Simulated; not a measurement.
CaF2 (Fluorite): the effect of target pressure

Crystal: CaF2 (Fluorite).

```
Ca F
1.0
     0.00000    2.73100    2.73100
     2.73100    0.00000    2.73100
     2.73100    2.73100    0.00000
Ca F
1 2
Direct
  0.00000 0.00000 0.00000
  0.75000 0.75000 0.75000
  0.25000 0.25000 0.25000
```

Alike in all runs:

* Program: an electronic-structure code
* Task: relaxation of cell and atoms
* Functional: PBEsol
* Potentials or basis: all-electron LAPW, scalar-relativistic
* Basis error allowed: 0.002 eV/atom
* k mesh: 8 × 8 × 8
* Occupations: fermi-dirac, width 0.05 eV
* Spin: no spin polarisation

Each run relaxes the cell or the atoms first.

```tsv
target pressure	relaxed volume (Å³/atom)	gap on the mesh (eV)
0 GPa	?	?
5 GPa	12.61	7.54
10 GPa	12.09	7.80
20 GPa	11.30	8.23
30 GPa	10.72	8.59
```

Q: What does the run with target pressure 0 GPa give?

A: Relaxed volume 13.27 Å³/atom; gap on the mesh 7.24 eV.

Worked out: In Murnaghan's law V^(-B') rises as a straight line in P. The other rows fit best with B' = 4.1, V0 = 13.27 Å³/atom and B0 = 88 GPa, which gives 13.27 Å³/atom at 0 GPa, against the run's 13.27. A parabola through the other rows of the gap on the mesh, of slope 0.0566 eV per GPa there, extrapolates to 7.27 eV, against the run's 7.24.

Caveats: the volume moved by over 15 % (some runs).

A k mesh can miss the band edges.

Run times: 5 timed runs behind this (PBEsol cell relaxation; inputs of 3 atoms) needed 4.8 to 7.2 s of wall time each (median 5.9 s), on 2 threads of Intel Xeon 6975P-C (Granite Rapids). Launch command: `dft run input.yaml --threads 2 --pin off --max-ram 8192MiB --backend cpu --events-out ev --progress --plain --runs-dir out`. The hosts were shared with other jobs. The program was a development build.
